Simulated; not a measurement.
## KYb2F7, a database entry at a rescaled volume

```xyz
10
Lattice="6.6331 0.0000 0.0000 0.0000 4.2849 0.0000 -2.8602 0.0000 5.8798" Properties=species:S:1:pos:R:3 pbc="T T T"
K     3.3165    2.1424    0.0000
Yb    0.3917    0.0000    1.8157
Yb    3.3812    0.0000    4.0641
F     2.6608    0.0000    1.9345
F     1.1121    0.0000    3.9454
F    -1.6199    0.0000    5.6129
F     5.3928    0.0000    0.2669
F     0.5623    2.1424    1.7240
F     3.2106    2.1424    4.1559
F    -1.4301    3.8255    2.9399
```

Level: PBE, no spin polarisation; 420 eV; 3×4×3 Γ-centred mesh; fermi-dirac occupations (width 0.1 eV); the program, fixed geometry.

- Forces: The largest is on F10: 0.26 eV/Å, components (0.00, 0.26, 0.00). It makes 78° with the line to a nearest neighbour, Yb2 at 2.19 Å.
- Contacts: Yb–F at 2.15 Å: least valence density 0.50 e/Å³ and ELF 0.12 there. F–F at 2.54 Å: least valence density 0.15 e/Å³ and ELF 0.05 there. K–F at 2.96 Å: least valence density 0.06 e/Å³ and ELF 0.02 there. Both are smooth PAW fields, read partly inside the augmentation spheres.
- Stress: The pressure is 0.5 GPa (compression positive), so with the atoms held at these fractions the cell would first expand. The principal stresses -0.3, 0.5, 1.4 GPa differ, so its shape would change too.
- Electronic structure: It is a metal on this mesh, though the bands barely overlap, with about 22 states/eV a cell as the mean within 0.25 eV of the Fermi level, mostly Yb f (85 %) and F p (14 %).
- Formation energy: -3.43 eV an atom against the elements' usual phases (free molecules for gases, crystals otherwise, with no correction for O₂ or N₂), so it is bound against them; other compounds may still compete. Relaxing would lower it.

Origin: a database entry at a rescaled volume. Caveats: no spin polarisation, so a magnetic state may lie lower; the k mesh is coarse if the cell is a metal; f levels without a U or exact exchange are poorly placed.

Run time: the run behind this (10 atoms in its input) took 2.2 min of wall time on one thread (processor not recorded). The program was a development build.
